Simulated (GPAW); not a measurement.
Here is a GPAW 26.7.0 calculation.

File run.py:

```python
from ase import Atoms
from ase.eos import EquationOfState
from ase.io import Trajectory
from ase.units import GPa
from gpaw import GPAW, PW, setup_paths

setup_paths.insert(0, '.')

atoms = Atoms(['Te', 'Cd'],
              cell=[[0.0, 3.205, 3.205],
                    [3.205, 0.0, 3.205],
                    [3.205, 3.205, 0.0]],
              scaled_positions=[[0.75, 0.75, 0.75],
                                [0.0, 0.0, 0.0]],
              pbc=True)

traj = Trajectory('eos.traj', 'w')
volumes, energies = [], []
for x in [0.94, 0.96, 0.98, 1.0, 1.02, 1.04, 1.06]:
    a = atoms.copy()
    a.set_cell(atoms.cell * x**(1 / 3), scale_atoms=True)
    calc = GPAW(mode=PW(600),
                xc='GGA_X_B88+GGA_C_P86',
                kpts={'size': (6, 6, 6), 'gamma': True},
                occupations={'name': 'fermi-dirac', 'width': 0.05},
                nbands=18,
                convergence={'density': 1e-05, 'energy': 1e-05},
                maxiter=150,
                txt=f'eos-{x:.2f}.txt')
    a.calc = calc
    energies.append(a.get_potential_energy(force_consistent=True))
    volumes.append(a.get_volume())
    p = -a.get_stress()[:3].mean() / GPa
    calc.write(f'eos-{x:.2f}.gpw')
    traj.write(a)
    print(f'{x:.2f} {volumes[-1]:10.4f} A^3 {energies[-1]:14.6f} eV {p:9.3f} GPa', flush=True)

v0, e0, B = EquationOfState(volumes, energies, eos='birchmurnaghan').fit()
print(f'V0 = {v0:.4f} A^3, E0 = {e0:.6f} eV, B0 = {B / GPa:.2f} GPa')
```

Potentials or basis: PAW data sets generated in the run's folder for this functional, pw.

The run is started by

```sh
$ gpaw-setup -f GGA_X_B88+GGA_C_P86 Cd Te
$ OMP_NUM_THREADS=1 python run.py
```

Q: Estimate the equilibrium volume.

A: 36.01 Å³/atom (rough: see the caveat).

Q: What does it give for the bulk modulus?

A: 35 GPa (rough).

Energy against volume, from the lowest point:
```
volume (Å³/atom)  energy (meV/atom)
          30.947             101.28
          31.605              72.50
          32.263              49.17
          32.922              30.73
          33.580              16.68
          34.239               6.57
          34.897               0.00
```

Caveat: the minimum lies near or beyond the end of the volumes run. The run has no spin-orbit coupling, so splittings on Te are missing.

The BP86 equation of state behind this (2 atoms in its input) took 93 s on one thread of Intel Xeon Platinum 8375C (Ice Lake). The host was shared, so the time is rough.
